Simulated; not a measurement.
PdRh:

```
Pd Rh
1.0
     1.37921    0.79629    4.49525
    -1.37921    0.79629    4.49525
     0.00000   -1.59258    4.49525
Pd Rh
1 1
Cartesian
  0.0000 0.0000 0.0000
  0.0000 0.0000 6.7429
```

The cell comes from a database or a generator and needn't be the stable form of this composition.

```yaml
Program: an electronic-structure code
Task: relaxation of cell and atoms
Functional: PBEsol
Dispersion: D4
Potentials_or_basis: built-in PAW
Cutoff: "420 eV (not typed: the program's choice for these potentials)"
k_mesh: 11 × 11 × 11
Occupations: fermi-dirac, width 0.05 eV
Spin: no spin polarisation
```

At the start: volume 14.81 Å³/atom.

Q: Where does the relaxation end?

A: It ends after 5 steps and the volume is 13.80 Å³/atom (-6.9 %); space group R-3m (No. 166, to 0.05 Å).

Step by step:
```csv
step,energy change (eV),largest force (eV/Å),volume (Å³)
1,0.0000,0.0000,29.62
2,-0.1032,0.0000,27.90
3,-0.1061,0.0000,27.60
4,-0.1061,0.0000,27.59
5,-0.1051,0.0000,27.59
```

Final structure:
```cif
data_structure
_symmetry_space_group_name_H-M 'P 1'
_symmetry_Int_Tables_number 1
_cell_length_a 4.6659
_cell_length_b 4.6659
_cell_length_c 4.6659
_cell_angle_alpha 33.521
_cell_angle_beta 33.521
_cell_angle_gamma 33.521
_cell_volume 27.59
loop_
_atom_site_label
_atom_site_type_symbol
_atom_site_fract_x
_atom_site_fract_y
_atom_site_fract_z
_atom_site_occupancy
Pd1 Pd 0.00000 0.00000 0.00000 1
Rh1 Rh 0.50000 0.50000 0.50000 1
```

Caveat: the plane-wave basis is chosen anew once the cell has moved, so the energies of steps on either side of that aren't comparable; pairwise dispersion overbinds metals, which lowers pressure and volume; the PAW data sets come from PBE, with cores solved anew for the run's functional, which leaves a small shift of forces and pressure.

Cost: the PBEsol+D4 cell relaxation behind this (2 atoms in its input) took 28 s of wall time on 2 threads of Intel Xeon at 2.5 GHz (Skylake/Cascade Lake), with a peak memory of 0.42 GiB. The command was `dft run input.yaml --threads 2 --pin off --max-ram 5632MiB --backend cpu --events-out ev --progress --plain --runs-dir out`. The host was shared with other jobs. The program was a development build.
